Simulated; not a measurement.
The cell is SiO₂ (from a published structure); cell and atoms were relaxed with r2SCAN. The symmetry is P3_221 (No. 154, trigonal); a = 4.920 Å, c = 5.415 Å in the conventional setting, 12.61 Å³ an atom. Si is surrounded by 4 O at 1.61–1.62 Å; O is surrounded by 2 Si at 1.61–1.62 Å.

```yaml
crystal:
  lattice:
    - [4.91970, 0.00000, 0.00000]
    - [-2.45985, 4.26058, 0.00000]
    - [0.00000, 0.00000, 5.41536]
  atoms:
    - { symbol: Si, position: [0.46890, 0.00000, 0.66667] }
    - { symbol: Si, position: [0.00000, 0.46890, 0.33333] }
    - { symbol: Si, position: [0.53110, 0.53110, 0.00000] }
    - { symbol: O, position: [0.41313, 0.26915, 0.78445] }
    - { symbol: O, position: [0.73085, 0.14398, 0.45112] }
    - { symbol: O, position: [0.85602, 0.58687, 0.11779] }
    - { symbol: O, position: [0.26915, 0.41313, 0.21555] }
    - { symbol: O, position: [0.14398, 0.73085, 0.54888] }
    - { symbol: O, position: [0.58687, 0.85602, 0.88221] }
```

4 runs of a plane-wave code on this cell differ in the functional (and in the settings that go with it). Levels are in eV from each run's valence top; v1 is the last filled band, c1 the first empty one.

Run A, mean stress +5.5 GPa (compression positive):
```
point     v4     v3     v2     v1    c1    c2
    Γ  -1.00  -0.71  -0.30  -0.30  5.95  9.28
    M  -1.02  -0.76  -0.27  -0.04  8.21  8.95
    K  -1.20  -0.43  -0.43   0.00  8.87  8.87
    A  -1.20  -0.23  -0.23  -0.09  7.90  7.90
```

Run B, mean stress +0.1 GPa (compression positive):
```
point     v4     v3     v2     v1     c1     c2
    Γ  -1.07  -0.75  -0.32  -0.32   7.78  11.23
    M  -1.06  -0.81  -0.28  -0.04  10.18  10.91
    K  -1.27  -0.46  -0.46   0.00  10.85  10.85
    A  -1.25  -0.25  -0.25  -0.10   9.81   9.81
```

Run C, mean stress 0.0 GPa (compression positive):
```
point     v4     v3     v2     v1     c1     c2
    Γ  -1.07  -0.76  -0.32  -0.32   8.55  12.02
    M  -1.07  -0.81  -0.29  -0.04  10.96  11.69
    K  -1.28  -0.46  -0.46   0.00  11.63  11.63
    A  -1.26  -0.25  -0.25  -0.10  10.59  10.59
```

Run D, mean stress 0.0 GPa (compression positive):
```
point     v4     v3     v2     v1    c1     c2
    Γ  -1.02  -0.72  -0.30  -0.30  6.60  10.09
    M  -1.03  -0.78  -0.27  -0.04  8.97   9.70
    K  -1.22  -0.44  -0.44   0.00  9.64   9.64
    A  -1.22  -0.23  -0.23  -0.09  8.61   8.61
```

Task: Match the runs to PBE, r2SCAN, HSE06, PBE0.

Result: A is PBE, B is HSE06, C is PBE0, D is r2SCAN. In order of the gap: PBE 5.95, r2SCAN 6.60, HSE06 7.78, PBE0 8.55 eV.

Spin-unpolarised calculation; the starting structure is a published one, and the numbers are computed.

The program warns that its thresholds are loose for a hybrid's stress.

The meshes of the hybrids are coarse, so their gaps aren't converged to the digits shown.

Wall-clock times with 9 atoms in the input, where recorded: PBE band structure, 11 s; r2SCAN single point, 14 s; PBE relaxation, 26 s; r2SCAN relaxation, 39 s. They ran on 2 threads (processor not recorded). Launch command: `dft run input.yaml --threads 2 --pin off --max-ram 29491MiB --backend cpu --events-out ev --progress --plain --runs-dir out`. Each time covers all that its run computed. The program was a development build.
